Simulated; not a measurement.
Al₂Ru (space group Fddd) relaxed with several functionals (plane waves to 420 eV, scalar-relativistic PAW, no spin-orbit coupling, symmetry kept). The database cell has 13.74 Å³/atom; its temperature or method isn't stated, so the comparison with it is no error of the functional. No moments.

```json
{"functional": "PBE", "conventional cell": "a = 4.738 Å, b = 8.053 Å, c = 8.835 Å, α = 90.00°, β = 90.00°, γ = 90.00°", "V (Å³/atom)": "14.05", "against the database cell (%)": "2.2", "gap on mesh (eV)": "0.09", "largest moment (μB)": "0.00"}
{"functional": "PBEsol", "conventional cell": "a = 4.702 Å, b = 7.975 Å, c = 8.771 Å, α = 90.00°, β = 90.00°, γ = 90.00°", "V (Å³/atom)": "13.70", "against the database cell (%)": "-0.3", "gap on mesh (eV)": "0.08", "largest moment (μB)": "0.00"}
{"functional": "PBE+D3(BJ)", "conventional cell": "a = 4.686 Å, b = 7.954 Å, c = 8.756 Å, α = 90.00°, β = 90.00°, γ = 90.00°", "V (Å³/atom)": "13.60", "against the database cell (%)": "-1.0", "gap on mesh (eV)": "0.10", "largest moment (μB)": "0.00"}
```

Cost: 3 of the runs behind this (inputs of 6 atoms) took 22 s to 2.7 min of wall time each, on 1 to 4 threads of Arm Neoverse V2 or Intel Xeon at 2.7 GHz. The hosts were shared, so the times are rough. The program was a development build.
